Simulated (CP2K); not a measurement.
**YN under changes of volume**

One of the cells (18.567 Å³/atom); the others are scaled copies at fixed shape and fractional positions:

```
Y N
1.0
     3.74483    0.00000    0.00000
     1.87241    3.24312    0.00000
     1.87241    1.08104    3.05764
Y N
1 1
Direct
  0.00000 0.00000 0.00000
  0.25000 0.25000 0.25000
```

The cell comes from a database or a generator and needn't be the stable form of this composition.

| Item | Value |
| --- | --- |
| Program | CP2K 2026.2 |
| Functional | LDA |
| Potentials or basis | GTH_POTENTIALS Y GTH-PADE-q11, N GTH-PADE-q5; TZVP-MOLOPT-PBE-GTH basis |
| Density cutoff | 6123 eV |
| k mesh | 9 × 9 × 9 |
| Occupations | fermi-dirac, width 0.05 eV |
| Spin | no spin polarisation |

```tsv
volume (Å³/atom)	energy over the lowest point (meV/atom)	pressure (GPa)	gap on the mesh (eV)
17.453	0.00	-0.6	2.19
17.825	4.27	-3.1	2.14
18.196	14.11	-5.4	2.09
18.567	28.98	-7.4	2.04
18.939	?	?	?
19.310	71.95	-11.0	1.95
19.681	99.11	-12.5	1.90
```

What does the run at 18.939 Å³/atom give?

Energy over the lowest point 48.47 meV/atom; pressure -9.3 GPa; gap on the mesh 1.99 eV.

Worked out: A Birch-Murnaghan fit of order 3 (a polynomial in V^(-2/3)) to the other rows has its minimum at 17.38 Å³/atom, just outside them, with B0 = V·E''(V) = 128 GPa and B' = 3.9. It gives 48.45 meV/atom at 18.939 Å³/atom, against the run's 48.47, and -dE/dV = -9.3 GPa, against -9.3. A straight line through the other rows of the gap, of slope -2.4 eV per unit of ln V, gives 1.99 eV, against the run's 1.99.

Energies are extrapolated to zero smearing.

Caveats: an odd mesh through Γ misses points on the zone boundary, where band edges often lie; the basis of atomic orbitals isn't converged, which shifts pressures, moduli and gaps. Spin-orbit coupling on Y is left out.

Time and hardware: 7 timed runs behind this (LDA single point; inputs of 2 atoms) took 2.4 to 3.5 min of wall time each (median 2.7 min), on one thread of AMD EPYC 7R43 (Zen 3). Launch command: `OMP_NUM_THREADS=1 cp2k.psmp -i yn_eos.inp -o yn_eos.out`. The hosts were shared with other jobs.
